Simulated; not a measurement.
# SrPb

```
Sr Pb
1.0
     2.50900   -6.11500    0.00000
     2.50900    6.11500    0.00000
     0.00000    0.00000    4.64800
Sr Pb
2 2
Direct
  0.86800 0.13200 0.75000
  0.13200 0.86800 0.25000
  0.57800 0.42200 0.75000
  0.42200 0.57800 0.25000
```

Atoms are numbered in the order listed.

The cell is COD entry 1522514, as deposited and not checked against the literature; nothing was relaxed.

No spin–orbit coupling, which matters for the heavy atoms here.

Levels of theory: DFT, PBE, all-electron LAPW, scalar-relativistic; DFT, PBE, PAW with the program's default frozen-core files, scalar-relativistic.

For LAPW: a Γ-centred 9×9×9 k mesh, Fermi–Dirac smearing of 0.03 eV, basis error target 1 meV/atom, no spin polarisation. PAW takes a cutoff of 420 eV at this cell. The runs share mesh, smearing and spin set-up. Values come from LAPW unless marked.

| Quantity | Value |
| --- | --- |
| Pressure at this cell | 2.11 GPa |
| Band gap | none: bands cross the Fermi level, a metal |
| Stress xx, yy, zz (compression positive) | 1.70, 2.23, 2.41 GPa |
| Largest force | 0.814 eV/Å on Pb4 |
| Density of states at the Fermi level (0.2 eV bin) | 1.53 states/eV per cell |
| Löwdin charges (with 0.59 e of the cell spilling out of the atomic basis, so their sizes and signs hang on that basis) | Sr1 1.55, Pb3 -1.25 e |
| Bader charges (from the PAW run) | Sr1 +1.24, Pb3 -1.24 e |
| Volume per atom | 35.66 Å³ |

Run times: of two timed runs behind this (inputs of 4 atoms), the shorter took 58 s of wall time and the longer 2.9 min, on one thread of Intel Xeon 6975P-C (Granite Rapids). Launch command: `dft run input.yaml --threads 1 --pin off --max-ram 4096MiB --backend cpu --events-out ev --progress --plain --runs-dir out`. The hosts were shared with other jobs. The program was a development build.
